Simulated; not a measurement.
# Smearing, entropy and the zero-width energy in Ge₂Pt

All numbers below come from DFT PBE, scalar-relativistic, plane waves, PAW.

```
Ge Pt
1.0
     5.77900    0.00000    0.00000
     0.00000    6.19700    0.00000
     0.00000    0.00000    2.91400
Ge Pt
4 2
Direct
  0.17000 0.62500 0.00000
  0.83000 0.37500 0.00000
  0.33000 0.12500 0.50000
  0.67000 0.87500 0.50000
  0.00000 0.00000 0.00000
  0.50000 0.50000 0.50000
```

| Quantity | Value |
| --- | --- |
| plane-wave cutoff | 420 eV |
| Γ-centred k-mesh | 6×6×12 |
| spin treatment | unpolarised |

The same metal under several smearings of width σ, on one mesh. F is the free energy, TS the smearing's entropy term for the cell of 6 atoms, and E = F + TS. Gaussian occupations are ½ erfc[(ε − μ)/σ], and N counts both spins. Spin–orbit coupling is left out, which shifts the bands of heavy elements.

```
       rule  σ (eV) F − F(narrowest) (meV/atom) TS (meV/cell)
Fermi–Dirac     0.1                       -5.381         67.084
Fermi–Dirac     0.5                     -145.349       1785.311
   Gaussian    0.05                        0.000          3.149
   Gaussian     0.1                       -0.687         10.278
   Gaussian     0.2                       -3.161         39.599
```

**Question.** For a density of states N (both spins) that is flat over the smeared range, TS = Nσ²/2 (Gaussian) and (π²/3)Nσ² (Fermi–Dirac). What N does each run give?

**Answer.**
| rule | σ (eV) | N (states/eV a cell) |
| --- | --- | --- |
| Fermi–Dirac | 0.1 | 2.04 |
| Fermi–Dirac | 0.5 | 2.17 |
| Gaussian | 0.05 | 2.52 |
| Gaussian | 0.1 | 2.06 |
| Gaussian | 0.2 | 1.98 |

Equal entropy needs σ_Gauss = π√(2/3) σ_FD = 2.57 σ_FD, so a Fermi–Dirac width acts like a Gaussian one 2.57 times as large. At moderate widths N lies between 1.98 and 2.52. The drift shows structure in the density of states within the smeared window (a rise with width points to a dip at the Fermi level, a fall to a peak or a steep flank), or a mesh too coarse for the narrower widths. At the narrowest widths only the few mesh levels within σ of μ count, so N can scatter there.

**Question.** To second order F = E0 − TS/2 and E = E0 + TS/2. How well does E0 = (E + F)/2 undo the smearing?

**Answer.**
```csv
rule,σ (eV),F − E0(narrowest) (meV/atom),(E + F)/2 − E0(narrowest) (meV/atom)
Fermi–Dirac,0.1,-5.64,-0.05
Fermi–Dirac,0.5,-145.61,3.16
Gaussian,0.05,-0.26,0.00
Gaussian,0.1,-0.95,-0.09
Gaussian,0.2,-3.42,-0.12
```

At Fermi–Dirac 0.1 eV the free energy is off by -5.64 meV/atom and the mean by -0.05. What remains is of order σ⁴ plus the mesh error of the narrowest run, which is no exact reference. Forces and stress are derivatives of F, not of E0, so they keep the σ² error.

Placed on a common scale of broadening, the five runs give a density of states that first falls and then rises slightly, staying near 2 states/eV a cell in all but the narrowest run. Ge₂Pt therefore appears as a metal with a modest density of states at the Fermi level. This fits a platinum d shell that is largely filled and lies mostly deeper, leaving broad, hybridised Ge p–Pt d states to carry the Fermi surface.

The rise to 2.17 in the widest run suggests that the window is reaching denser bands, probably the upper edge of the Pt d manifold. The residual of 3.16 meV/atom in the averaged energy points the same way: its positive sign is what a density of states curving upwards away from the Fermi level would produce. The much smaller negative residuals don't establish the opposite curvature close to the Fermi level. Since entropy samples both sides of the Fermi level together, these totals can't show whether the extra weight lies in occupied or empty states.

Cost: 5 timed runs behind this (PBE single point; inputs of 6 atoms) took 26 to 36 s of wall time each (median 30 s), on one thread of Arm Neoverse V2. Launch command: `dft run input.yaml --threads 1 --pin off --max-ram 2560MiB --backend cpu --events-out ev --progress --plain --runs-dir out`. The hosts were shared with other jobs. The program was a development build.
